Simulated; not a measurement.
## Mo: the effect of functional

Mo:

```
Mo
1.0
    -1.58381    1.58381    1.58381
     1.58381   -1.58381    1.58381
     1.58381    1.58381   -1.58381
Mo
1
Direct
  0.00000 0.00000 0.00000
```

Alike in all runs:

```yaml
Program: an electronic-structure code
Task: band structure
Potentials_or_basis: all-electron LAPW, scalar-relativistic
Basis_error_allowed: 0.001 eV/atom
k_mesh: 12 × 12 × 12
Occupations: fermi-dirac, width 0.05 eV
Spin: no spin polarisation
```

```tsv
functional	cutoff	pressure (GPa)
PBEsol	249 eV (chosen from the basis error)	-9.6
LDA	248 eV (chosen from the basis error)	-14.1
r2SCAN	249 eV (chosen from the basis error)	?
```

Task: What does the run with functional r2SCAN give?

Result: Pressure -4.5 GPa.

Runs at the PBE level aren't shown here.

Run times: 3 timed runs behind this took 16 to 20 s of wall time each, on one thread of Intel Xeon at 2.5 GHz (Skylake/Cascade Lake). The hosts were shared, and the program was a development build.
